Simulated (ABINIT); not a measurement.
A calculation with ABINIT 10.8.3 (patched build) of CoCN (native input, structure from a POSCAR):

The input run.abi:

```
# Pseudopotentials
pp_dirpath "./"
pseudos "Co.GGA_PBE-JTH.xml, N.GGA_PBE-JTH.xml, C.GGA_PBE-JTH.xml"

# Structure
structure "poscar:POSCAR"
natom 3

# Plane-wave basis
ecut 26.0
pawecutdg 48.0
pawxcdev 0
pawovlp 30

# k points
kptopt 1
ngkpt 11 11 11
nshiftk 1
shiftk 0.0 0.0 0.0

# Exchange and correlation
ixc 11

# Bands and occupations
nband 18
occopt 3
tsmear 0.05 eV

# Spin
nsppol 2
spinat
     0.0000000000     0.0000000000     2.0000000000
     0.0000000000     0.0000000000     0.0000000000
     0.0000000000     0.0000000000     0.0000000000

# SCF cycle
nstep 100
tolvrs 1.0e-9

# Output
iomode 3
prtwf 0
prtden 0
prteig 0
prtebands 0
```

Contents of POSCAR:

```
CoCN
1.0
    1.4019882300      0.8094382820      3.6070378002
   -1.4019882300      0.8094382820      3.6070378002
    0.0000000000     -1.6188765640      3.6070378002
Co N C
1 1 1
Direct
    0.0025050000      0.0025050000      0.0025050000  Co
    0.5618340000      0.5618340000      0.5618340000  N
    0.4448776700      0.4448776700      0.4448776700  C
```

Potentials or basis: JTH PAW PBE v2.0.

The run is started by

```console
$ abinit run.abi > log 2>&1
```

The cell comes from a database or a generator and needn't be the stable form of this composition.

Write the same calculation in another form: native input, structure typed inline.

As run:

Contents of run.abi:

```
# Pseudopotentials
pp_dirpath "./"
pseudos "Co.GGA_PBE-JTH.xml, N.GGA_PBE-JTH.xml, C.GGA_PBE-JTH.xml"

# Structure
acell 3*1.0
rprim
     2.6493737846     1.5296166678     6.8163135636
    -2.6493737846     1.5296166678     6.8163135636
     0.0000000000    -3.0592333355     6.8163135636
ntypat 3
znucl 27 7 6
natom 3
typat 1 2 3
xcart
     0.0000000000     0.0000000000     0.0271068891
     0.0000000000     0.0000000000     6.0796694263
     0.0000000000     0.0000000000     4.8140717165 Angstrom

# Plane-wave basis
ecut 26.0
pawecutdg 48.0
pawxcdev 0
pawovlp 30

# k points
kptopt 1
ngkpt 11 11 11
nshiftk 1
shiftk 0.0 0.0 0.0

# Exchange and correlation
ixc 11

# Bands and occupations
nband 18
occopt 3
tsmear 0.05 eV

# Spin
nsppol 2
spinat
     0.0000000000     0.0000000000     2.0000000000
     0.0000000000     0.0000000000     0.0000000000
     0.0000000000     0.0000000000     0.0000000000

# SCF cycle
nstep 100
tolvrs 1.0e-9

# Output
iomode 3
prtwf 0
prtden 0
prteig 0
prtebands 0
```

Potentials or basis: JTH PAW PBE v2.0.

Launch:

```sh
$ abinit run.abi > log 2>&1
```

Both were run:

|  | native input, structure from a POSCAR | native input, structure typed inline |
| --- | --- | --- |
| Pressure | -1.0 GPa | -1.0 GPa |
| Largest force | 0.004 eV/Å | 0.004 eV/Å |
| Band gap on the k mesh | none (metal or under the smearing width) | none (metal or under the smearing width) |
| Net moment | 0.00 μB per cell | 0.00 μB per cell |

Keys that steer only the numerical path or the files written may differ.

Caveat: the starting moments collapsed, and a magnetic state may lie lower; the atomic spheres overlap.

Run times: of two timed runs behind this (PBE single point; inputs of 3 atoms), the shorter needed 7 min of wall time and the longer 8.9 min, on one thread of Arm Neoverse V2 or Intel Xeon Platinum 8375C (Ice Lake). The hosts were shared with other jobs.
